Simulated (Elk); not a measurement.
**Tb: computed DOS**

```cif
data_structure
_symmetry_space_group_name_H-M 'Fm-3m'
_symmetry_Int_Tables_number 225
_cell_length_a 5.0399
_cell_length_b 5.0399
_cell_length_c 5.0399
_cell_angle_alpha 90.000
_cell_angle_beta 90.000
_cell_angle_gamma 90.000
_cell_volume 128.02
loop_
_atom_site_label
_atom_site_type_symbol
_atom_site_symmetry_multiplicity
_atom_site_Wyckoff_symbol
_atom_site_fract_x
_atom_site_fract_y
_atom_site_fract_z
_atom_site_occupancy
Tb1 Tb 4 a 0.00000 0.00000 0.00000 1
```

The runs use the primitive cell with vectors (0.000, 2.520, 2.520), (2.520, 0.000, 2.520), (2.520, 2.520, 0.000) Å, to which the k mesh refers.

The cell is the one relaxed in the Materials Project (mp-7163), not relaxed further here; entries there can be hypothetical.

Where the f shell is localised, expect the real compound to differ from this run without U.

Runs of this kind can end on a higher state of the open shell or of the magnetic order, so this needn't be the ground state of the method.

Spin–orbit coupling is left out, though it moves levels of the heavy atoms by tenths of an eV or more.

Level of theory: DFT, PBE, all-electron APW+lo, Dirac cores, scalar-relativistic bands (Elk 11.2.3 with local patches).

Numerical set-up: a Γ-centred 11×11×11 k mesh, Fermi–Dirac smearing of 0.0272 eV, R·Kmax = 8 on the mean sphere radius, lmax = 10, spin-polarised from start moments Tb up, ending with a cell moment of 6.01 μB; no run of a second program bears this one out, and levels, gaps and moments can depend on Elk's basis and start.

States per eV and cell, averaged over 0.4 eV, from -5.1 to 3.2 eV, with energies (bin centres) from the Fermi level; empty bins are left out. The partial columns, the largest 5 alone, are parts inside the muffin-tin spheres by angular momentum, or the part between the spheres (interstitial), summed over atoms of an element and both spins.

| E (eV) | spin-up | spin-down | Tb f | interstitial | Tb d | Tb p | Tb s |
| --- | --- | --- | --- | --- | --- | --- | --- |
| -5.0 | 0.01 | 0.00 | 0.00 | 0.00 | 0.00 | 0.00 | 0.00 |
| -4.7 | 0.04 | 0.00 | 0.00 | 0.02 | 0.00 | 0.00 | 0.01 |
| -4.3 | 4.98 | 0.01 | 4.86 | 0.11 | 0.00 | 0.00 | 0.02 |
| -3.9 | 9.71 | 0.04 | 9.54 | 0.17 | 0.01 | 0.00 | 0.03 |
| -3.5 | 1.31 | 0.06 | 1.18 | 0.13 | 0.00 | 0.01 | 0.04 |
| -3.1 | 1.82 | 0.08 | 1.67 | 0.16 | 0.01 | 0.01 | 0.05 |
| -2.7 | 0.86 | 0.11 | 0.68 | 0.19 | 0.02 | 0.02 | 0.06 |
| -2.3 | 0.29 | 0.14 | 0.01 | 0.27 | 0.05 | 0.02 | 0.08 |
| -2.0 | 0.46 | 0.20 | 0.01 | 0.41 | 0.12 | 0.03 | 0.10 |
| -1.6 | 0.51 | 0.37 | 0.01 | 0.53 | 0.20 | 0.04 | 0.11 |
| -1.2 | 0.53 | 0.55 | 0.02 | 0.62 | 0.30 | 0.04 | 0.09 |
| -0.8 | 0.49 | 0.64 | 0.09 | 0.58 | 0.36 | 0.04 | 0.06 |
| -0.4 | 0.65 | 2.14 | 1.55 | 0.67 | 0.48 | 0.05 | 0.03 |
| 0.0 | 0.71 | 4.69 | 4.09 | 0.73 | 0.50 | 0.07 | 0.02 |
| 0.4 | 0.74 | 5.96 | 5.41 | 0.70 | 0.50 | 0.08 | 0.01 |
| 0.7 | 0.95 | 5.90 | 5.21 | 0.85 | 0.67 | 0.11 | 0.01 |
| 1.1 | 0.87 | 1.99 | 1.34 | 0.75 | 0.65 | 0.10 | 0.01 |
| 1.5 | 0.60 | 0.88 | 0.11 | 0.65 | 0.62 | 0.09 | 0.01 |
| 1.9 | 0.59 | 0.91 | 0.09 | 0.61 | 0.72 | 0.07 | 0.01 |
| 2.3 | 0.61 | 0.69 | 0.05 | 0.49 | 0.70 | 0.05 | 0.01 |
| 2.7 | 0.58 | 0.54 | 0.03 | 0.40 | 0.66 | 0.03 | 0.01 |
| 3.1 | 0.63 | 0.59 | 0.03 | 0.41 | 0.75 | 0.02 | 0.01 |

Task: Which of the resolved shells contributes most within 0.3 eV of the Fermi level?

Result: Tb f, with 77 % of all states there; Tb d follows with 9 %.

Task: Where is the centre of the filled Tb f states between -15 eV and the top of the filled states?

Result: -3.31 eV from the Fermi level.

The Elk run behind this needed 2.3 min on one thread (processor not recorded).
